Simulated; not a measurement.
Here is a calculation.

File input.yaml:

```yaml
crystal:
  lattice:
    - [0.0, 2.904612, 2.904612]
    - [2.904612, 0.0, 2.904612]
    - [2.904612, 2.904612, 0.0]
  atoms:
    - { symbol: Hg, position: [0.0, 0.0, 0.0] }
    - { symbol: Se, position: [0.5, 0.5, 0.5] }
hamiltonian:
  xc: pbe
  pseudopotentials: { kind: paw }
kpoints:
  mp_grid: { grid: [8, 8, 8] }
scf:
  occupations: { method: gaussian, width: 0.025 }
output:
  forces: true
  stress: true
  eigenvalues: true
```

Potentials or basis: built-in PAW.

Run with:

```console
$ dft run input.yaml --threads 2 --pin off --max-ram 5632MiB --backend cpu --events-out ev --progress --plain --runs-dir out
```

(1) What does it give for the pressure?

(2) Estimate the band gap on the k mesh.

Results:

(1) -0.4 GPa.

(2) none (metal or under the smearing width).

Cost: the PBE single point behind this (2 atoms in its input) needed 1.1 s of wall time on 2 threads of Arm Neoverse V1, with a peak memory of 0.32 GiB. The host was shared with other jobs. The program was a development build.
